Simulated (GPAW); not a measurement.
MoW:

```
W Mo
1.0
     1.57928   -2.23430    0.00000
     1.57928    2.23430    0.00000
     0.00000    0.00000    4.48659
W Mo
1 1
Direct
  0.50000 0.50000 0.50000
  0.00000 0.00000 0.00000
```

The cell comes from a database or a generator and needn't be the stable form of this composition.

- Program: GPAW 26.7.0
- Task: relaxation of cell and atoms
- Functional: PBEsol
- Potentials or basis: PAW data sets generated in the run's folder for this functional
- Cutoff: 600 eV
- Basis: pw
- k mesh: 8 × 8 × 5
- Occupations: fermi-dirac, width 0.05 eV
- Spin: no spin polarisation

At the start: pressure -5.9 GPa; volume 15.83 Å³/atom.

**Question.** Where does the relaxation end?

**Answer.** Over 5 steps the energy falls by 7.0 meV/atom and the volume is 15.50 Å³/atom (-2.1 %); space group Cmmm (No. 65, to 0.05 Å).

Step by step:
```tsv
step	energy change (eV)	largest force (eV/Å)	pressure (GPa)	volume (Å³)
1	0.0000	0.0000	-5.91	31.66
2	-0.0107	0.0000	-2.39	31.27
3	-0.0131	0.0000	0.25	30.99
4	-0.0134	0.0000	0.32	30.98
5	-0.0139	0.0000	0.10	31.01
```

Final structure:
```yaml
crystal:
  lattice:
    - [1.57088, -2.23298, 0.00000]
    - [1.57088, 2.23298, 0.00000]
    - [0.00000, 0.00000, 4.41965]
  atoms:
    - { symbol: W, position: [0.50000, 0.50000, 0.50000] }
    - { symbol: Mo, position: [0.00000, 0.00000, 0.00000] }
```

Caveat: the real-space grid changes only in steps as the cell moves.

Cost: the PBEsol cell relaxation behind this (2 atoms in its input) needed 59 s of wall time on one thread of AMD EPYC 9R45 (Zen 5). The host was shared with other jobs.
